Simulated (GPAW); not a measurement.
Runs of GPAW 26.7.0 on Ti. The structure is hexagonal, space group P6_3/mmc (No. 194). The conventional cell has a = 2.950 Å, b = 2.950 Å, c = 4.680 Å, α = 90.00°, β = 90.00°, γ = 120.00°. Ti (site symmetry -6m2) has 12 Ti at 2.89 to 2.95 Å as nearest neighbours. 

```csv
task,level,potentials or basis,cell,k mesh,smearing,band path,band points,eigensolver,optimizer,fmax,gap on the mesh (eV),pressure (GPa),relaxed volume (Å³/atom)
band structure,LDA,"the program's PAW data sets (release 1.2.1) made for this functional, pw",as given,7 × 7 × 4,fermi-dirac 0.05 eV,"GMKGALHA,LM,KH",60,-,-,-,-,(a),-
relaxation of cell and atoms,BLYP+D4,"PAW data sets generated in the run's folder for this functional, pw",relaxed,10 × 10 × 6,fermi-dirac 0.05 eV,-,-,davidson,FIRE,0.02 eV/Å,none,0.0,(b)
density of states,PBEsol,"PAW data sets generated in the run's folder for this functional, pw",as given,10 × 10 × 6,methfessel-paxton 0.2 eV,-,-,-,-,-,none,-6.2,-
single point,PBE,"GPAW PAW data sets (gpaw-data 1.2.1), pw",as given,10 × 10 × 6,gaussian 0.05 eV,-,-,-,-,-,none,-2.0,-
relaxation of cell and atoms,AM05+D4,"PAW data sets generated in the run's folder for this functional, pw",relaxed,7 × 7 × 4,fermi-dirac 0.05 eV,-,-,-,FIRE,0.02 eV/Å,none,-0.1,16.58
```

Alike in all rows: no spin polarisation; cutoff (eV) 600.

Task: Fill in the values left out.

Result: (a) -10.2; (b) 17.14.

Caveats: the real-space grid changes only in steps as the cell moves (some runs); pairwise dispersion overbinds metals, which lowers pressure and volume (some runs); this smearing can pin the Fermi level at a band edge (some runs).

A k mesh can miss the band edges.

A gap of «none» marks a metal or a gap under the smearing width.

Not every run made on this cell is shown here.

Time and hardware: 5 timed runs behind this (inputs of 2 atoms) took 29 s to 6.3 min of wall time each (median 2.1 min), on one thread of AMD EPYC 7R43 (Zen 3) or Arm Neoverse V1. Among them: LDA band structure, 29 s; PBE single point, 41 s; AM05+D4 cell relaxation, 2.8 min; BLYP+D4 cell relaxation, 6.3 min. The times give a sense of scale, and aren't a controlled comparison. The hosts were shared with other jobs, which can slow a run.
